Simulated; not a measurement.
**SrAs2O6 (P-31m), zone-centre modes**

All numbers below come from an electronic-structure code, DFT PBE, scalar-relativistic, plane waves, PAW. Cutoff 420 eV, Γ-centred 6×6×4 k-points, Gaussian smearing of 0.05 eV. No spin polarisation.

Reference structure (relaxed at this level; it needn't be the usual structure):

```
CELL_PARAMETERS angstrom
4.94154 0.00000 0.00000
-2.47077 4.27950 0.00000
0.00000 0.00000 5.49868
ATOMIC_POSITIONS crystal
Sr 0.00000 0.00000 0.00000
As 0.33333 0.66667 0.50000
As 0.66667 0.33333 0.50000
O 0.00000 0.61642 0.69214
O 0.00000 0.38358 0.30786
O 0.38358 0.38358 0.69214
O 0.61642 0.61642 0.30786
O 0.38358 0.00000 0.30786
O 0.61642 0.00000 0.69214
```

Harmonic modes by finite displacements of 0.02 Å, without the LO–TO term.

Task: At this geometry, is the structure stable against these modes?

Result: Yes: no mode is imaginary beyond 10 cm⁻¹, and only the three translations lie near zero.

Task: List the wavenumbers in cm⁻¹.

Result: 0, 0, 0, 120, 120, 152, 197, 241, 241, 306, 326, 326, 336, 383, 383, 473, 473, 480, 480, 555, 555, 588, 633, 642, 697, 705, 705.

Cost: 1 run of about 3.4 core-minutes, on Arm Neoverse V1 (shared hosts).